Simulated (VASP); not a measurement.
SiRh: equation of state with PBE

The system is SiRh.

```
CELL_PARAMETERS angstrom
5.54853 0.00000 0.00000
0.00000 3.08801 0.00000
0.00000 0.00000 6.38820
ATOMIC_POSITIONS crystal
Rh 0.49790 0.75000 0.29725
Rh 0.50210 0.25000 0.70275
Rh 0.99790 0.75000 0.20275
Rh 0.00210 0.25000 0.79725
Si 0.31612 0.75000 0.94357
Si 0.68388 0.25000 0.05643
Si 0.81612 0.75000 0.55643
Si 0.18388 0.25000 0.44357
```

The cell comes from a database or a generator and needn't be the stable form of this composition.

```json
{"Program": "VASP 6.6.1", "Task": "equation of state", "Functional": "PBE", "Potentials or basis": "VASP PAW PBE potentials, release 64 (Rh_pv, Si)", "Cutoff": "520 eV", "k mesh": "5 × 9 × 4", "Occupations": "fermi-dirac, width 0.05 eV", "Spin": "no spin polarisation"}
```

```json
{"Equilibrium volume": "13.92 Å³/atom", "Bulk modulus at fixed shape and positions": "210 GPa", "Pressure derivative of the bulk modulus": "4.7"}
```

Energy against volume, from the lowest point:
| volume (Å³/atom) | energy (meV/atom) |
| --- | --- |
| 12.861 | 61.48 |
| 13.135 | 32.46 |
| 13.408 | 13.21 |
| 13.682 | 2.71 |
| 13.956 | 0.00 |
| 14.229 | 4.26 |
| 14.503 | 14.74 |

All runs of the series together: 15 min on 1 thread of AMD EPYC 9R45 96-Core Processor (Zen 5), with other jobs on the host.

Caveat: the cell was scaled at fixed shape and fractional positions, which overstates the stiffness of a crystal with free parameters, most of all of layers and chains.
